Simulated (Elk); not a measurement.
# Ga: a single-point run

Aim: a sound single-point run of Ga.

Computed with Elk 11.2.3 with local patches (DFT, LDA (Perdew-Wang), all-electron APW+lo, Dirac cores, scalar-relativistic bands, unless a step's input says otherwise).

## Step 1: The structure to begin with

The structure is tetragonal, space group I4/mmm (No. 139). Conventional cell: a = 2.769 Å, b = 2.769 Å, c = 4.622 Å, α = 90.00°, β = 90.00°, γ = 90.00°. Ga (site symmetry 4/mmm) is surrounded by 12 Ga at 2.77 to 3.03 Å.

Structure file:

```cif
data_structure
_symmetry_space_group_name_H-M 'P 1'
_symmetry_Int_Tables_number 1
_cell_length_a 3.0290
_cell_length_b 3.0290
_cell_length_c 3.0290
_cell_angle_alpha 125.607
_cell_angle_beta 125.607
_cell_angle_gamma 80.536
_cell_volume 17.72
loop_
_atom_site_label
_atom_site_type_symbol
_atom_site_fract_x
_atom_site_fract_y
_atom_site_fract_z
_atom_site_occupancy
Ga1 Ga 0.00000 0.00000 0.00000 1
```

## Step 2: The run

Input file elk.in:

```
tasks
  0
  110
  115

xctype
  3

rgkmax
  6

gmaxvr
  16

lmaxapw
  10

lmaxo
  8

lmaxi
  2

nrmtscf
  1.5

nempty
  6

epspot
  1e-07

epsengy
  1e-05

maxscl
  50

swidth
  0.0005

stype
  3

lradstp
  4

mixtype
  3

hmaxvr
  6

tforce
  .true.

sppath
  './'

avec
  -2.61613442733 2.61613442733 4.36758006369
  2.61613442733 -2.61613442733 4.36758006369
  2.61613442733 2.61613442733 -4.36758006369

atoms
  1
  'Ga.in'
  1
  0.000000000000 0.000000000000 0.000000000000   0.000 0.000 0.000

ngridk
  1 1 1
```

The species files are Elk's own, with the muffin-tin radius (rmt) typed in their fifth line:

```
Ga.in: 0.359211E-06    2.4000    55.5610    500    : rminsp, rmt, rmaxsp, nrmt
```

The run is started by

```sh
OMP_NUM_THREADS=1 elk
```

Q: Will this input give a usable result? If not, why, and what should change?

The program finished normally, with warnings (gndstate, wrtlin). Its log warns: «: core states of species 1 leak from the muffin-tin :   0.7839382743E-03»

The zone is sampled at a single point, which suits only large cells or molecules.

As a rule, use a mesh suited to the cell.

Of two timed runs behind this, the shorter took 4.1 s of wall time and the longer 11 s, on one thread of Arm Neoverse N1. The hosts were shared with other jobs.
